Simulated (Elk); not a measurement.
## CsI under changes of volume

One of the cells (48.571 Å³/atom); the others are scaled copies at fixed shape and fractional positions:

```
Cs I
1.0
     4.59694    0.00000    0.00000
     0.00000    4.59694    0.00000
     0.00000    0.00000    4.59694
Cs I
1 1
Direct
  0.00000 0.00000 0.00000
  0.50000 0.50000 0.50000
```

```yaml
Program: Elk 11.2.3 (patched build)
Functional: PBE
Potentials_or_basis: APW+lo converged
rgkmax: 10
k_mesh: 6 × 6 × 6
Occupations: fermi-dirac, width 0.05 eV
Spin: no spin polarisation
```

| volume (Å³/atom) | energy over the lowest point (meV/atom) | gap on the mesh (eV) |
| --- | --- | --- |
| 44.762 | 28.61 | 4.10 |
| 45.714 | ? | ? |
| 46.666 | 12.31 | 3.96 |
| 48.571 | 3.27 | 3.83 |
| 49.523 | 0.99 | 3.77 |
| 50.476 | 0.00 | 3.71 |

Q: What does the run at 45.714 Å³/atom give?

A: Energy over the lowest point 19.43 meV/atom; gap on the mesh 4.03 eV.

Worked out: A Birch-Murnaghan fit of order 3 (a polynomial in V^(-2/3)) to the other rows has its minimum at 50.81 Å³/atom, just outside them, with B0 = V·E''(V) = 9.9 GPa and B' = 5.1. It gives 19.45 meV/atom at 45.714 Å³/atom, against the run's 19.43. A straight line through the other rows of the gap, of slope -3.25 eV per unit of ln V, gives 4.03 eV, against the run's 4.03.

Energies are extrapolated to zero smearing.

Caveats: spin-orbit coupling is left out, which moves the levels of the heavy elements; some core charge leaks from the spheres.

A mesh can miss the band edges.

Time and hardware: 6 timed runs behind this (PBE equation of state; inputs of 2 atoms) needed 57 to 74 s of wall time each (median 61 s), on 2 threads of Intel Xeon at 2.7 GHz. Launch command: `OMP_NUM_THREADS=2 elk`. The hosts were shared, so the times are rough.
